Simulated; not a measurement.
**CHF3: energies up the ladder, part 1 of 2**

The task, for CHF3: energies up the ladder.

Program: an electronic-structure code. Level of theory: the levels named in each step. These are calculated values, not measurements.

**The experiment to reproduce.**

Trifluoromethane (CHF₃), free molecule: measured properties

The values refer to the CHF₃ molecule in the gas, except for one set of distances and angles taken in the dense fluid. The rotational constant perpendicular to the symmetry axis is 10348.74 MHz, from a compilation of rotational spectroscopy [11]. Reference works give the electric dipole moment as 1.651 D [10], 1.65 D [9] and 5.51 × 10⁻³⁰ C m [8], which are the same value within rounding.

For the geometry, an earlier gas-phase electron diffraction experiment, quoted in a later paper, gave C–F = 1.3284 ± 0.0031 Å, H–C = 1.091 ± 0.014 Å and an F–C–F angle of 108.58 ± 0.44° [6]. A compiled value of that angle is 108.6° [7].

The later paper itself combined neutron and hard X-ray diffraction on the fluid around its critical point, at tens of bar and between about 25 and 60 °C. It found C–F = 1.327 Å and H–C = 1.088 Å, with nonbonded distances of 2.153 Å for F···F and 1.995 Å for H···F [6]. Both bond lengths agree with the electron diffraction results within the uncertainties of the latter. The angles in the fluid, F–C–F = 108.4° and H–C–F = 111.0°, were not refined directly but derived from the maxima of the distance distributions [6]. The H–C–F angle is about half a degree wider than exact threefold symmetry would allow with that F–C–F angle, so the two are better not imposed together on a rigid model.

The compiled first ionisation energy is 13.86 eV [1]. X-ray photoelectron spectroscopy of the free molecule gives core-level binding energies of 299.1 ± 0.2 eV for C 1s, from work of 1970, and 694.1 ± 0.2 eV for F 1s [5]. The mean static polarisability, obtained from the dielectric constant, is 3.97 × 10⁻⁴⁰ C² m² J⁻¹ [8]; it includes the vibrational (atomic) contribution and is therefore larger than a purely electronic polarisability.

Two compiled standard enthalpies of formation of the gas, −697.51 kJ/mol [2] and −695.4 kJ/mol [4], differ by 2.1 kJ/mol. The CF₃ deformation ν₃ is listed at 697 cm⁻¹ [12], an old value but close to the modern one of roughly 700 cm⁻¹.

The remaining values are doubtful. An older compiled heat of formation, −164.5 kcal/mol [3], is some 7 to 9 kJ/mol less negative than the two above. The atomisation enthalpy from the same work, 444.6 kcal/mol [3], is tied to that heat of formation and is therefore likely to be about 2 kcal/mol too small. Zero-point energy, roughly 16 kcal/mol in this molecule, also lowers the atomisation enthalpy relative to a static electronic calculation. The C–F stretching mode ν₂ is listed at 1117 cm⁻¹ [12], an old value well below the modern one of roughly 1140 cm⁻¹, and is a poor reference for a computed frequency.

Sources

[1] a printed reference work, on gas-phase proton affinities and ionisation energies
[2] a printed reference work, on standard thermodynamic data of inorganic and organic substances
[3] a printed reference work, on atomization energies and formation heats of organic molecules
[4] a printed reference work, on standard thermodynamic properties of carbon compounds
[5] a printed reference work, on core-level binding energies of small gas molecules
[6] "The structure of fluid trifluoromethane and methylfluoride" (2000, arXiv:cond-mat/0006157)
[7] a printed reference work, on bond angles and electron pair repulsion in molecules
[8] a printed reference work, on molecular polarisabilities and hyperpolarisabilities of small molecules
[9] a printed reference work, on gas-phase electric dipole moments of small molecules
[10] a printed reference work, on electric dipole moments of small molecules
[11] a printed reference work, on rotational energy levels of symmetric rotor molecules
[12] a printed reference work, on photoelectron spectra of fluoromethanes and halogenated ethane

The values used for the comparison:

A printed reference work, textbook reports, for the gas of CHF3: rotational constant 10348.7 MHz.

From NIST CCCBDB Release 22 (SRD 101), experimental dipoles, for the gas of CHF3: dipole moment 1.645 D.

The runs below are set against these values where they give the same quantity.

## 1. The structure to begin with

Bond lengths: F1–C2 1.328 Å, C2–F3 1.328 Å, C2–F4 1.328 Å, C2–H5 1.104 Å. Angles: F1–C2–F3 108.4°, F1–C2–F4 108.4°, F1–C2–H5 110.6°, F3–C2–F4 108.4°, F3–C2–H5 110.5°, F4–C2–H5 110.5°.

Structure file:

```xyz
5

F     1.0997   -0.5840   -0.0793
C     0.0081    0.0302    0.3618
F    -1.0513   -0.6716   -0.0226
F    -0.0553    1.2296   -0.2044
H     0.0319    0.1217    1.4616
```

## 2. A rough first relaxation, PBE-D4/def2-SVP

This run stands in another session on the same molecule. It ended at:

```xyz
5

F     1.1156   -0.5925   -0.0804
C     0.0079    0.0299    0.3596
F    -1.0669   -0.6813   -0.0239
F    -0.0563    1.2473   -0.2077
H     0.0328    0.1226    1.4695
```

## 3. Relaxation, PBE0-D4/def2-TZVPP

This run stands in another session on the same molecule. It ended at:

```xyz
5

F     1.1036   -0.5857   -0.0757
C     0.0080    0.0302    0.3634
F    -1.0552   -0.6736   -0.0198
F    -0.0556    1.2341   -0.2016
H     0.0324    0.1210    1.4508
```

## 4. Frequencies, PBE0-D4/def2-TZVPP

input.yaml reads:

```yaml
crystal:
  periodic: [false, false, false]
  atoms:
    - { symbol: F, position_ang: [1.10359527, -0.58570462, -0.07567007] }
    - { symbol: C, position_ang: [0.00797626, 0.03020346, 0.36335361] }
    - { symbol: F, position_ang: [-1.05520033, -0.67356567, -0.01982522] }
    - { symbol: F, position_ang: [-0.05563359, 1.23406255, -0.2015702] }
    - { symbol: H, position_ang: [0.03241239, 0.12100428, 1.45081188] }
basis:
  gaussian: { orbitals: def2-TZVPP }
hamiltonian:
  xc: pbe0
  dispersion: d4
phonons: {}
```

On the command line:

```sh
> dft run input.yaml --threads 4 --pin off --max-ram 10240MiB --backend cpu --events-out ev --progress --plain --runs-dir out
```

What it wrote, shortened:

```text
Warning: RAYON_NUM_THREADS=4 ignored (pool sized by the plan → 4); use --threads N
[...]
Functional definition: PBE0
[...]
707 factors; their error is unknown
[...]
mean field -9199.24881795 eV, -338.0661585850 hartree, gradient 1.4e-5 eV, S^2 0.000000; 0 other end points of the search recorded, 0 dependent functions left out
[...]
reference -9199.24883262 eV, -338.0661591240 hartree; 17, 17 occupied and 121, 121 virtual orbitals, 707 factors
[...]
707 factors; their error is unknown
mean field -9199.24870418 eV, -338.0661544038 hartree, gradient 1.0e-6 eV, S^2 0.000000; 0 other end points of the search recorded, 0 dependent functions left out
[...]
reference -9199.24871884 eV, -338.0661549427 hartree; 17, 17 occupied and 121, 121 virtual orbitals, 707 factors
[...]
707 factors; their error is unknown
[...]
mean field -9199.24869880 eV, -338.0661542061 hartree, gradient 9.2e-7 eV, S^2 0.000000; 0 other end points of the search recorded, 0 dependent functions left out
[...]
reference -9199.24871347 eV, -338.0661547451 hartree; 17, 17 occupied and 121, 121 virtual orbitals, 707 factors
[...]
707 factors; their error is unknown
mean field -9199.24879051 eV, -338.0661575763 hartree, gradient 9.6e-7 eV, S^2 0.000000; 0 other end points of the search recorded, 0 dependent functions left out
[...]
reference -9199.24880517 eV, -338.0661581153 hartree; 17, 17 occupied and 121, 121 virtual orbitals, 707 factors
[...]
707 factors; their error is unknown
[...]
707 factors; their error is unknown
[...]
mean field -9199.24879787 eV, -338.0661578471 hartree, gradient 9.7e-7 eV, S^2 0.000000; 0 other end points of the search recorded, 0 dependent functions left out
[...]
reference -9199.24881254 eV, -338.0661583862 hartree; 17, 17 occupied and 121, 121 virtual orbitals, 707 factors
[...]
707 factors; their error is unknown
mean field -9199.24875524 eV, -338.0661562804 hartree, gradient 9.7e-7 eV, S^2 0.000000; 0 other end points of the search recorded, 0 dependent functions left out
[...]
reference -9199.24876992 eV, -338.0661568197 hartree; 17, 17 occupied and 121, 121 virtual orbitals, 707 factors
[...]
707 factors; their error is unknown
mean field -9199.24875541 eV, -338.0661562866 hartree, gradient 9.6e-7 eV, S^2 0.000000; 0 other end points of the search recorded, 0 dependent functions left out
[...]
reference -9199.24877007 eV, -338.0661568253 hartree; 17, 17 occupied and 121, 121 virtual orbitals, 707 factors
Total energy: -9199.28710807 eV, -338.0675657207 hartree
Atom 0 at     1.103595    -0.585705    -0.075670 Å, force    -0.000101     0.000063     0.000102 eV/Å
Atom 1 at     0.007976     0.030203     0.363354 Å, force    -0.000018    -0.000043    -0.000546 eV/Å
Atom 2 at    -1.055200    -0.673566    -0.019825 Å, force     0.000105     0.000076     0.000094 eV/Å
Atom 3 at    -0.055634     1.234063    -0.201570 Å, force     0.000006    -0.000114     0.000113 eV/Å
Atom 4 at     0.032412     0.121004     1.450812 Å, force     0.000008     0.000018     0.000237 eV/Å
Dipole moment:     0.007251     0.026947     0.322714 e Å
Vibrations: 510.36 510.37 707.55 1159.15 1180.12 1180.17 1397.23 1397.29 3132.27 cm⁻¹, zero-point energy 0.692731 eV
```

Wall time 23 s (4 threads of Intel Xeon at 2.70GHz, shared host); peak memory 0.23 GiB.

Harmonic frequencies (cm⁻¹; negative: imaginary): 510, 510, 708, 1159, 1180, 1180, 1397, 1397, 3132.

## 5. Single point, PBE-D4/def2-TZVPP

input.yaml, as its differences from that of step 4:

```diff
@@ -11,4 +11,3 @@
 hamiltonian:
-  xc: pbe0
+  xc: pbe
   dispersion: d4
-phonons: {}
```

On the command line:

```sh
> dft run input.yaml --threads 4 --pin off --max-ram 10240MiB --backend cpu --events-out ev --progress --plain --runs-dir out
```

What it wrote:

```text
Warning: RAYON_NUM_THREADS=4 ignored (pool sized by the plan → 4); use --threads N
Engine: dft, x86_64-unknown-linux-gnu
Functional definition: PBE
  parameter kappa = 0.804
  parameter beta = 0.06672455060314922
  exchange = pbe_x(kappa = kappa, mu = beta*pi^2/3)
  correlation = pbe_c(beta = beta)
707 factors; their error is unknown
mean field evaluation 1: about -9197.4711 eV, gradient 3.7e1 eV
mean field evaluation 2: about -9195.3228 eV, gradient 5.6e1 eV
mean field evaluation 4: about -9199.2576 eV, gradient 1.7e0 eV
mean field evaluation 8: about -9199.2591 eV, gradient 3.1e-2 eV
mean field evaluation 16: about -9199.2456 eV, gradient 1.7e-5 eV
mean field -9199.24562492 eV, -338.0660412433 hartree, gradient 1.7e-5 eV, S^2 0.000000; 0 other end points of the search recorded, 0 dependent functions left out
reference -9199.24564535 eV, -338.0660419939 hartree; 17, 17 occupied and 121, 121 virtual orbitals, 707 factors
Total energy: -9199.29290946 eV, -338.0677789178 hartree
```

Run time: 0.77 s. Hardware: 4 threads of Intel Xeon at 2.70GHz, shared host; peak memory 0.14 GiB.

## 6. Single point, r2SCAN-D4/def2-TZVPP

input.yaml, as its differences from that of step 5:

```diff
@@ -11,3 +11,3 @@
 hamiltonian:
-  xc: pbe
+  xc: r2scan
   dispersion: d4
```

On the command line:

```sh
> dft run input.yaml --threads 4 --pin off --max-ram 10240MiB --backend cpu --events-out ev --progress --plain --runs-dir out
```

What it wrote:

```text
Warning: RAYON_NUM_THREADS=4 ignored (pool sized by the plan → 4); use --threads N
[... 1 set-up line as earlier in the session ...]
Functional definition: r2SCAN
  parameter k0 = 0.174
  parameter k1 = 0.065
  parameter a1 = 4.9479
  exchange = r2scan_x(k0 = k0, k1 = k1, a1 = a1)
  correlation = r2scan_c
707 factors; their error is unknown
mean field evaluation 1: about -9202.6972 eV, gradient 3.6e1 eV
mean field evaluation 2: about -9201.2923 eV, gradient 5.0e1 eV
mean field evaluation 4: about -9204.2877 eV, gradient 1.1e0 eV
mean field evaluation 8: about -9204.2763 eV, gradient 3.6e-1 eV
mean field evaluation 16: about -9204.2764 eV, gradient 3.3e-5 eV
mean field -9204.27642671 eV, -338.2509197991 hartree, gradient 3.3e-5 eV, S^2 0.000000; 0 other end points of the search recorded, 0 dependent functions left out
reference -9204.27643227 eV, -338.2509200034 hartree; 17, 17 occupied and 121, 121 virtual orbitals, 707 factors
Total energy: -9204.28751587 eV, -338.2513273179 hartree
```

Run time: 1.2 s. Hardware: 4 threads of Intel Xeon at 2.70GHz, shared host; peak memory 0.16 GiB.

## 7. Single point, B3LYP-D4/def2-TZVPP

input.yaml, as its differences from that of step 6:

```diff
@@ -11,3 +11,3 @@
 hamiltonian:
-  xc: r2scan
+  xc: { name: B3LYP }
   dispersion: d4
```

On the command line:

```sh
> dft run input.yaml --threads 4 --pin off --max-ram 10240MiB --backend cpu --events-out ev --progress --plain --runs-dir out
```

What it wrote:

```text
Warning: RAYON_NUM_THREADS=4 ignored (pool sized by the plan → 4); use --threads N
[... 1 set-up line as earlier in the session ...]
Functional definition: B3LYP
  parameter a0 = 0.2
  parameter ax = 0.72
  parameter ac = 0.81
  exchange = (1 - a0 - ax)*slater_x + ax*b88_x + a0*exact_x
  correlation = (1 - ac)*vwn_rpa_c + ac*lyp_c
707 factors; their error is unknown
mean field evaluation 1: about -9206.3118 eV, gradient 3.9e1 eV
mean field evaluation 2: about -9204.5956 eV, gradient 5.4e1 eV
mean field evaluation 4: about -9208.1480 eV, gradient 1.0e0 eV
mean field evaluation 8: about -9208.1689 eV, gradient 3.6e-1 eV
mean field evaluation 16: about -9208.1691 eV, gradient 7.6e-5 eV
mean field -9208.16906017 eV, -338.3939714403 hartree, gradient 7.6e-5 eV, S^2 0.000000; 0 other end points of the search recorded, 0 dependent functions left out
reference -9208.16921002 eV, -338.3939769469 hartree; 17, 17 occupied and 121, 121 virtual orbitals, 707 factors
Total energy: -9208.24506165 eV, -338.3967644431 hartree
```

Run time: 1 s. Hardware: 4 threads of Intel Xeon at 2.70GHz, shared host; peak memory 0.21 GiB.

(Continued in part 2 of 2.)
